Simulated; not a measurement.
# Equilibrium volume of TiNi by functional

```
Ti Ni
1.0
     2.98807    0.00000    0.00000
     0.00000    2.98807    0.00000
     0.00000    0.00000    2.98807
Ti Ni
1 1
Direct
  0.50000 0.50000 0.50000
  0.00000 0.00000 0.00000
```

Structure from Materials Project entry mp-571 (possibly hypothetical), not relaxed further.

Spin polarisation is left out, and whether a magnetic state lies lower isn't shown here.

All-electron LAPW, scalar-relativistic.

Settings: a Γ-centred 14×14×14 k mesh, Fermi–Dirac smearing of 0.05 eV, basis error target 1 meV/atom, no spin polarisation.

With r²SCAN, a Birch–Murnaghan fit over five volumes gives V0 = 13.35 Å³/atom, B0 = 173.3 GPa and B0′ = 4.16. At the listed cell (13.34 Å³/atom) the functionals give these pressures:

```tsv
functional	P (GPa)
r²SCAN	0.10
LDA	-8.66
PBEsol	-3.00
PBE	3.85
```

(1) Taking the stiffness at this cell, B = B0 + B0′P = 173.7 GPa, to hold for all functionals, estimate each one's zero-pressure volume for this shape.

(2) A second PBEsol run at V/V(cell) = 0.96 gives 4.28 GPa. Use both PBEsol points to improve its estimate.

## Answers

(1) Murnaghan's form from the cell, V0 = V (1 − B0′P/B)^(−1/B0′), gives LDA 12.75, PBEsol 13.12, PBE 13.65 Å³/atom, against 13.35 for r²SCAN; in length, LDA -1.5 %, PBEsol -0.6 %, PBE +0.8 % from r²SCAN. Each functional's own stiffness differs, by 20 to 30 % at times, and the shifts of volume are uncertain by as much.

(2) The mean modulus over that step is −ΔP/Δln V = 178 GPa. A Murnaghan curve with the same B0′ through both points has B0 = 176 GPa and V0 = 13.11 Å³/atom, which confirms the first estimate of 13.12.

Timing: 9 timed runs behind this (inputs of 2 atoms) needed 16 to 31 s of wall time each (median 19 s), on one thread (processor not recorded). Launch command: `dft run input.yaml --threads 1 --pin off --max-ram 2048MiB --backend cpu --events-out ev --progress --plain --runs-dir out`. The program was a development build.
